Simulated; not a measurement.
Relaxed structure of CO2 on the (111) surface of TaN, one molecule per 33.3 Å² (the molecule's atoms stand last):

```yaml
crystal:
  lattice:
    - [6.20149, 0.00000, 0.00000]
    - [-3.10075, 5.37065, 0.00000]
    - [0.00000, 0.00000, 25.92027]
  atoms:
    - { symbol: Ta, position: [0.16667, 0.33333, 0.30864] }
    - { symbol: Ta, position: [0.16667, 0.83333, 0.30864] }
    - { symbol: Ta, position: [0.66667, 0.33333, 0.30864] }
    - { symbol: Ta, position: [0.66667, 0.83333, 0.30864] }
    - { symbol: N, position: [0.33333, 0.16667, 0.35748] }
    - { symbol: N, position: [0.33333, 0.66667, 0.35748] }
    - { symbol: N, position: [0.83333, 0.16667, 0.35748] }
    - { symbol: N, position: [0.83333, 0.66667, 0.35748] }
    - { symbol: Ta, position: [0.50000, 0.50000, 0.40631] }
    - { symbol: Ta, position: [0.50000, 0.00000, 0.40631] }
    - { symbol: Ta, position: [0.00000, 0.50000, 0.40631] }
    - { symbol: Ta, position: [0.00000, 0.00000, 0.40631] }
    - { symbol: N, position: [0.65543, 0.31075, 0.45511] }
    - { symbol: N, position: [0.67746, 0.85540, 0.45530] }
    - { symbol: N, position: [0.15545, 0.31099, 0.45513] }
    - { symbol: N, position: [0.17741, 0.85439, 0.45524] }
    - { symbol: Ta, position: [0.82414, 0.65020, 0.50035] }
    - { symbol: Ta, position: [0.82612, 0.15231, 0.51684] }
    - { symbol: Ta, position: [0.32587, 0.64993, 0.50064] }
    - { symbol: Ta, position: [0.32616, 0.15242, 0.51686] }
    - { symbol: N, position: [0.99711, 0.49416, 0.54149] }
    - { symbol: N, position: [0.99308, 0.98600, 0.54612] }
    - { symbol: N, position: [0.49653, 0.49321, 0.54206] }
    - { symbol: N, position: [0.49279, 0.98584, 0.54615] }
    - { symbol: O, position: [0.12610, 0.74878, 0.65437] }
    - { symbol: C, position: [0.01943, 0.53104, 0.65540] }
    - { symbol: O, position: [0.91266, 0.31305, 0.65697] }
```

Computed with DFT PBE+D3(BJ), scalar-relativistic, plane waves, PAW. Settings: cutoff 420 eV, Γ-centred mesh 4×4×1 on the computed 27-atom cell, Gaussian smearing of 0.10 eV; no spin polarisation. A dipole correction removes the field between periodic images along c.

The slab and the molecular layer are also computed alone at these places.

Task: How does the adsorption energy per molecule split into interaction and deformation?

Result: E_ads = -0.547 eV: interaction of the rigid parts -0.243 eV, deformation of the slab -0.296 eV, deformation of the molecule with its lateral interactions -0.009 eV.

Task: How much charge moves across the plane at z = 15.56 Å, midway between slab and molecule?

Result: No net charge (under 0.01 e); half the integral of |Δρ| is 0.04 e.

Task: How does the density difference (whole less rigid parts, positive where electrons gather), summed over the plane, run along c?

Result:
```csv
z (Å),Δρ (e/Å)
6.05,0.000
6.19,0.000
6.48,0.000
6.62,0.000
6.77,0.000
7.06,-0.001
7.20,0.000
7.34,0.000
7.63,0.000
7.78,0.001
7.92,0.001
8.21,0.001
8.35,0.000
8.64,0.000
8.78,0.000
8.93,0.000
9.22,0.000
9.36,0.000
9.50,0.000
9.79,0.000
9.94,0.000
10.08,0.000
10.37,0.000
10.51,0.000
10.66,0.000
10.94,-0.001
11.09,0.000
11.23,0.000
11.52,0.001
11.66,0.001
11.81,0.001
12.10,0.001
12.24,0.000
12.38,-0.001
12.67,-0.002
12.82,-0.001
13.10,0.002
13.25,0.003
13.39,0.003
13.68,0.004
13.82,0.002
13.97,-0.002
14.26,0.006
14.40,0.009
14.54,0.007
14.83,0.000
14.98,-0.002
15.12,-0.003
15.41,-0.004
15.55,-0.005
15.70,-0.005
15.98,-0.007
16.13,-0.008
16.27,-0.008
16.56,-0.001
16.70,0.005
16.85,0.005
17.14,-0.004
17.28,-0.002
17.57,0.002
17.71,0.003
17.86,0.003
18.14,0.002
18.29,0.002
18.43,0.001
18.72,0.001
18.86,0.000
19.01,0.000
19.30,0.000
19.44,0.000
```

The reference crystal is the rock-salt form of TaN, which isn't its usual structure.

Wall-clock times, where recorded: PBE+D3(BJ) cell relaxation (2 atoms), 6.8 s on 4 threads; PBE+D3(BJ) single point (3 runs, 3 to 27 atoms), 4 to 31 s each on 4 threads; PBE+D3(BJ) relaxation (4 runs, 3 to 27 atoms), 48 s to 14 min each on 1 to 4 threads. They ran on Arm Neoverse V1 or Intel Xeon Platinum 8175M (Skylake/Cascade Lake), where recorded. Launch command of the longest: `dft run input.yaml --threads 4 --pin off --max-ram 12288MiB --backend cpu --events-out ev --progress --plain --runs-dir out`. This isn't a like-for-like benchmark. Some hosts were shared, so the times are rough. The program was a development build.
